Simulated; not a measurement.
## BiPt$_{2}$Pb: what symmetry allows forces and stress to be

```xyz
4
Lattice="4.4947 0.0000 0.0000 -2.2473 3.8925 0.0000 0.0000 0.0000 5.6086" Properties=species:S:1:pos:R:3 pbc="T T T"
Bi    0.0000    2.5950    0.0000
Pt    0.0000    0.0000    1.3601
Pt    0.0000    0.0000    4.2485
Pb    2.2473    1.2975    2.8043
```

Theory: DFT PBE, scalar-relativistic, plane waves, PAW.

Settings: cutoff 420 eV, Γ-centred mesh 12×12×8 on the computed 4-atom cell, Gaussian smearing of 0.10 eV; no spin polarisation.

This distorted cell has space group P-6m2, with 12 operations.

Problem. Without a calculation: in which directions can each atom feel a force?

Solution. A force must be left unchanged by every operation that keeps its atom in place, so it lies in the space that those operations leave fixed. Atoms that the group maps onto each other feel forces of one size.
```tsv
atom	site symmetry	operations at the site	equivalent to atom	allowed force (Cartesian)
Bi1	-6m2	12	1	none
Pt2	3m.	6	2	along (0.00, 0.00, 1.00)
Pt3	3m.	6	2	along (0.00, 0.00, 1.00)
Pb4	-6m2	12	4	none
```

That leaves 1 independent force component of 12. A relaxation in this cell that keeps the symmetry moves the atoms in these directions alone.

Problem. And the stress tensor?

Solution. It must be invariant under the point group, which leaves 2 independent components: yz, xz, xy vanish; xx = yy.

Problem. Do the computed values obey this?

Solution. Yes. Forces (eV/Å):
```
Bi1  0.000  0.000  0.000
Pt2  0.000  0.000  0.668
Pt3  0.000  0.000 -0.668
Pb4  0.000  0.000  0.000
```

Stress (GPa, compression positive, xx yy zz yz xz xy): -3.94 -3.94 -2.93 0.00 0.00 0.00. The program imposes the same operations on density, forces and stress, so this confirms the analysis and is no independent test of the calculation.

Spin–orbit coupling is left out, which can shift energies with elements as heavy as these.

Run time: the PBE single point behind this (4 atoms in its input) took 39 s of wall time on one thread (processor not recorded). The program was a development build.
